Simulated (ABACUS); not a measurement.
The system is SiC (Moissanite 3C).

```xyz
2
Lattice="0.0000 2.1790 2.1790 2.1790 0.0000 2.1790 2.1790 2.1790 0.0000" Properties=species:S:1:pos:R:3 pbc="T T T"
Si    0.0000    0.0000    0.0000
C     3.2685    3.2685    3.2685
```

Base run:

```yaml
Program: ABACUS 3.10.1
Functional: PBE
Potentials_or_basis: PseudoDojo NC SR 0.4.1 PBE standard
Cutoff: 1361 eV
Density_cutoff: 5442 eV
Basis: DZP LCAO (the cutoffs set its grid)
k_mesh: 10 × 10 × 10
Occupations: fermi-dirac, width 0.05 eV
Spin: no spin polarisation
```

Its results: band gap on the k mesh 1.37 eV, indirect (least direct gap 4.58 eV); pressure 7.2 GPa.

Task: The run is repeated on the same cell with these changes: basis from DZP LCAO (the cutoffs set its grid) to TZDP LCAO (the cutoffs set its grid); orbital files from Si Si_confined-atom_7au_2s2p1d.orb, C C_confined-atom_6au_2s2p1d.orb to Si Si_confined-atom_7au_3s3p2d1f.orb, C C_confined-atom_6au_3s3p2d1f.orb. What comes out?

Result: Band gap on the k mesh 1.38 eV, indirect (least direct gap 4.57 eV); pressure 3.5 GPa.

Caveats: the atomic orbitals were generated for these runs and aren't a published set; the basis of atomic orbitals isn't converged, which shifts pressures, moduli and gaps.

A k mesh can miss the band edges.

Of two timed runs behind this (PBE single point; inputs of 2 atoms), the shorter took 3.5 s of wall time and the longer 9.2 s, on 4 MPI ranks of AMD EPYC 7B13 (Zen 3). Launch command: `OMP_NUM_THREADS=1 mpirun -np 4 abacus > log`. The hosts were shared with other jobs.
